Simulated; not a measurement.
**Nuclear-site quantities of YZn as the cell is scaled**

```yaml
crystal:
  lattice:
    - [0.00000, 2.96299, 2.96299]
    - [2.96299, 0.00000, 2.96299]
    - [2.96299, 2.96299, 0.00000]
  atoms:
    - { symbol: Y, position: [0.00000, 0.00000, 0.00000] }
    - { symbol: Zn, position: [0.50000, 0.50000, 0.50000] }
```

Atom numbers follow the list: Y1, Zn2.

The conventional cell has a = 5.926 Å, b = 5.926 Å, c = 5.926 Å, α = 90.00°, β = 90.00°, γ = 90.00°. Around Y (atom 1) lie 6 Zn at 2.96 Å. Zn (atom 2) is surrounded by 6 Y at 2.96 Å.

The cell is the one relaxed in the Materials Project (mp-179), not relaxed further here; entries there can be hypothetical.

Spin polarisation is left out, and whether a magnetic state lies lower isn't shown here.

These are results of DFT, r2SCAN, all-electron PAW with datasets made for the crystal, scalar-relativistic, not measurements.

Numerical set-up: a Γ-centred 11×11×11 k mesh, Fermi–Dirac smearing of 0.05 eV, cutoff 220 eV (chosen by the program for this cell), no spin polarisation.

The contact density is the mean electron density over the nuclear volume; its changes set Mössbauer isomer shifts. Changes below are taken from the unscaled cell, where it is 443276 e/Å³ at Y1, 166460 e/Å³ at Zn2.

```json
{"V/V(cell)": "0.9405", "P (GPa)": "2.9", "Δρ(0) Y1 (e/Å³)": "?", "Δρ(0) Zn2 (e/Å³)": "?"}
{"V/V(cell)": "1.0000", "P (GPa)": "-0.8", "Δρ(0) Y1 (e/Å³)": "0.00", "Δρ(0) Zn2 (e/Å³)": "0.00"}
{"V/V(cell)": "1.0600", "P (GPa)": "-3.5", "Δρ(0) Y1 (e/Å³)": "?", "Δρ(0) Zn2 (e/Å³)": "-2.12"}
```

Problem. What belongs in the row "0.9405", column "Δρ(0) Y1 (e/Å³)"?

Solution. 0.60.

Problem. Fill in "Δρ(0) Zn2 (e/Å³)" for the row "0.9405".

Solution. 2.41.

Problem. What belongs in the row "1.0600", column "Δρ(0) Y1 (e/Å³)"?

Solution. -0.47.

The datasets are made afresh for each cell, so very small changes are uncertain.

Cost: 3 timed runs behind this (inputs of 2 atoms) needed 9.9 to 13 s of wall time each, on one thread (processor not recorded). The program was a development build.
